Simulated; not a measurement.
# SiS2

Level of theory: DFT, PBE, scalar-relativistic, no spin polarisation; plane waves to 420 eV with PAW datasets, Γ-centred 8×8×8 mesh, 0.05 eV Gaussian smearing; PAW files: the program's generated set soft_2.

```
CELL_PARAMETERS angstrom
-2.82306 2.82306 4.36317
2.82306 -2.82306 4.36317
2.82306 2.82306 -4.36317
ATOMIC_POSITIONS crystal
Si 0.00000 0.00000 0.00000
Si 0.75000 0.25000 0.50000
S 0.37500 0.33893 0.46393
S 0.66107 0.12500 0.03607
S 0.87500 0.91107 0.53607
S 0.08893 0.62500 0.96393
```

The chain of runs began from a cell as deposited in COD, expanded in volume.

Path: Γ–X–P–N–Γ–M–S | S0–Γ | X–R | G–M, with Γ = (0.000, 0.000, 0.000), X = (0.000, 0.000, 0.500), P = (0.250, 0.250, 0.250), N = (0.000, 0.500, 0.000), M = (0.500, 0.500, -0.500), S = (0.355, 0.645, -0.355), S0 = (-0.355, 0.355, 0.355), R = (-0.209, 0.209, 0.500), G = (0.500, 0.500, -0.209) in reciprocal vectors of the calculation's cell.

Question: Is it a metal or an insulator, and if it has a gap, where are the band edges on this path?

Answer: An insulator with a gap of 3.26 eV on the path, the valence band topping at S and the conduction band bottoming between M and S; the smallest direct gap is 3.28 eV.

Levels between -4 and 4 eV from the Fermi level at the path's named points:
| point | below E_F (eV) | above E_F (eV) |
| --- | --- | --- |
| Γ | -3.18 -2.89 -2.89 -2.13 -2.13 -1.79 | 1.66 2.36 2.81 3.89 3.89 |
| X | -3.40 -3.40 -2.33 -2.33 -1.85 -1.85 | 2.08 2.08 3.10 3.10 3.61 3.61 |
| P | -3.50 -3.50 -2.16 -2.16 -2.08 -2.08 | 2.14 2.14 2.89 2.89 |
| N | -3.84 -3.69 -2.59 -2.50 -1.91 -1.85 | 2.05 2.65 2.93 3.22 |
| M | -3.69 -3.69 -3.49 -3.49 -3.43 -3.43 -1.76 -1.76 | 1.87 1.87 2.10 2.10 |
| S and S0 | -3.49 -3.33 -3.18 -2.40 -2.06 -1.63 | 1.68 2.26 2.27 3.15 3.88 |
| R and G | -3.49 -3.49 -2.50 -2.50 -1.82 -1.82 | 2.02 2.02 3.11 3.11 3.55 3.55 |

Within 0.6 eV of the edges the projected states are 97 % S 3p at the top of the valence band and 38 % S 3p at the bottom of the conduction band. The conduction edge mixes several shells, so no single label fits the gap.

Kohn–Sham gaps of semilocal functionals lie under measured ones, often by a third or more. The relaxed cell is 9 % larger in volume than the cell of this structure in the Crystallography Open Database (21.34 Å³/atom, 1965).

Timing: the PBE single point behind this (6 atoms in its input) needed 44 s (wall time) on 4 threads of Arm Neoverse V1, with a peak memory of 0.72 GiB. Launch command: `dft run input.yaml --threads 4 --pin off --max-ram 7168MiB --backend cpu --events-out ev --progress --plain --runs-dir out`. The host was shared, so the time is rough. The program was a development build.
